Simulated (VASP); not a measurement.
The system is In2Au.

```
CELL_PARAMETERS angstrom
0.00000 3.25100 3.25100
3.25100 0.00000 3.25100
3.25100 3.25100 0.00000
ATOMIC_POSITIONS crystal
Au 0.00000 0.00000 0.00000
In 0.75000 0.75000 0.75000
In 0.25000 0.25000 0.25000
```

```yaml
Program: VASP 6.6.1
Task: relaxation of cell and atoms
Functional: BLYP
Dispersion: D3(BJ)
Potentials_or_basis: VASP PAW PBE potentials, release 64 (Au, In_d)
Cutoff: 600 eV
k_mesh: 7 × 7 × 7
Occupations: fermi-dirac, width 0.05 eV
Spin: no spin polarisation
```

At the start: pressure 5.0 GPa; volume 22.91 Å³/atom.

Task: Where does the relaxation end?

Result: Over 3 steps the energy falls by 24.7 meV/atom and the volume is 24.60 Å³/atom (+7.4 %); space group Fm-3m (No. 225, to 0.05 Å).

Step by step:
| step | energy change (eV) | largest force (eV/Å) | pressure (GPa) | volume (Å³) |
| --- | --- | --- | --- | --- |
| 1 | 0.0000 | 0.0000 | 4.95 | 68.72 |
| 2 | -0.0620 | 0.0000 | -1.65 | 76.00 |
| 3 | -0.0740 | 0.0000 | -0.02 | 73.79 |

Final structure:
```
Au In
1.0
     0.00000    3.32901    3.32901
     3.32901    0.00000    3.32901
     3.32901    3.32901    0.00000
Au In
1 2
Direct
  0.00000 0.00000 0.00000
  0.75000 0.75000 0.75000
  0.25000 0.25000 0.25000
```

Caveat: the PAW data sets were made with another functional, which shifts forces and pressure a little; pairwise dispersion overbinds metals, which lowers pressure and volume.

The BLYP+D3(BJ) cell relaxation behind this (3 atoms in its input) needed 2.2 min on one MPI rank of Intel Xeon Platinum 8488C (Sapphire Rapids). The command was `mpirun -np 1 vasp_std > vasp.out`. The host was shared with other jobs, which can slow a run.
